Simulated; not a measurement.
Equation of state of TiSe

```cif
data_structure
_symmetry_space_group_name_H-M 'P6_3/mmc'
_symmetry_Int_Tables_number 194
_cell_length_a 3.5590
_cell_length_b 3.5590
_cell_length_c 6.2200
_cell_angle_alpha 90.000
_cell_angle_beta 90.000
_cell_angle_gamma 120.000
_cell_volume 68.23
loop_
_atom_site_label
_atom_site_type_symbol
_atom_site_symmetry_multiplicity
_atom_site_Wyckoff_symbol
_atom_site_fract_x
_atom_site_fract_y
_atom_site_fract_z
_atom_site_occupancy
Ti1 Ti 2 a 0.00000 0.00000 0.00000 1
Se1 Se 2 c 0.33333 0.66667 0.25000 1
```

The runs use the primitive cell with vectors (3.559, 0.000, 0.000), (-1.779, 3.082, 0.000), (0.000, 0.000, 6.220) Å, to which the k mesh refers.

The geometry is COD entry 9008919, unchecked; take it as a test cell.

Levels of theory: DFT, PBEsol, all-electron LAPW, scalar-relativistic; DFT, PBEsol, PAW with the program's default frozen-core files, scalar-relativistic.

For LAPW: a Γ-centred 11×11×6 k mesh, Fermi–Dirac smearing of 0.05 eV, basis error target 0.5 meV/atom, no spin polarisation. PAW takes a cutoff of 420 eV at this cell (files made with PBE, cores remade for this functional). The runs share mesh, smearing and spin set-up. Plane-wave (PAW) pressures include the program's estimate of the Pulay term.

The cell above is scaled evenly, with fractional coordinates and shape held.

```json
{"V/V(cell)": "0.9400", "V (Å³/atom)": "16.034", "P, LAPW (GPa)": "7.89", "P, PAW (GPa)": "7.89", "free energy over the lowest listed, PAW (meV/atom)": "21.6"}
{"V/V(cell)": "0.9800", "V (Å³/atom)": "16.716", "P, LAPW (GPa)": "1.87", "P, PAW (GPa)": "1.88", "free energy over the lowest listed, PAW (meV/atom)": "1.2"}
{"V/V(cell)": "1.0000", "V (Å³/atom)": "17.058", "P, LAPW (GPa)": "-0.68", "P, PAW (GPa)": "-0.67", "free energy over the lowest listed, PAW (meV/atom)": "0.0"}
{"V/V(cell)": "1.0100", "V (Å³/atom)": "17.228", "P, LAPW (GPa)": "-1.85", "P, PAW (GPa)": "-1.84", "free energy over the lowest listed, PAW (meV/atom)": "1.3"}
{"V/V(cell)": "1.0400", "V (Å³/atom)": "17.740", "P, LAPW (GPa)": "-5.00", "P, PAW (GPa)": "-4.99", "free energy over the lowest listed, PAW (meV/atom)": "12.4"}
```

(1) What do Birch–Murnaghan fits to the pressures give?

Answers

(1) LAPW: V0 = 16.96 Å³/atom, B0 = 123 GPa, B0′ = 4.5; PAW: V0 = 16.96 Å³/atom, B0 = 123 GPa, B0′ = 4.5.

Timing: 10 timed runs behind this (inputs of 4 atoms) took 9 s to 1.7 min of wall time each (median 59 s), on one thread of Arm Neoverse V1. Launch command: `dft run input.yaml --threads 1 --pin off --max-ram 4096MiB --backend cpu --events-out ev --progress --plain --runs-dir out`. The hosts were shared, and the program was a development build.
